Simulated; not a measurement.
**AlAs: strain energy, fitted**

AlAs, P6_3mc, a = 4.042 Å, c = 6.641 Å. This isn't the usual stable structure of the compound. The program: PBE, PAW, 420 eV, Γ-centred 12×12×4 mesh on 4 atoms, Gaussian smearing 0.02 eV; no spin polarisation. Series: shear of c along a, cell held, atoms relaxed; x is the strain in per cent (engineering shear). y is the free energy over the unstrained cell, V0 = 23.487 Å³/atom. Symmetry makes y even in x.

```tsv
x (%)	y (meV/atom)
0.0	0.00
1.0	0.23
2.0	0.93
3.0	2.10
4.0	3.72
6.0	?
```

Fit y = c2 x² + c4 x⁴ to the other rows, turn c2 into a modulus, and predict the missing energy.

Least squares on the rows shown. y = 0.2335 x² − 6.094×10⁻⁵ x⁴. In eV per unit strain² c2 is 2.335; this is the shear stiffness (E = ½ C V0 γ²): 2 × 2.335 × 160.2 / (23.487) = 32 GPa. At x = 6.0 the fit asked for gives 8.33 meV/atom. The run gave 8.34 meV/atom, so the fit is 0.01 meV/atom too low, a small miss on the scale of the series. The form still works here, 50 % of the fitted range beyond its end.

Run times: 12 of the runs behind this (inputs of 4 atoms) needed 8.6 to 77 s of wall time each (median 62 s), on one thread of Arm Neoverse V1. For example: PBE single point, 8.6 s; PBE relaxation (5 runs), 67 to 77 s each. This isn't a like-for-like benchmark. The hosts were shared, and the program was a development build.
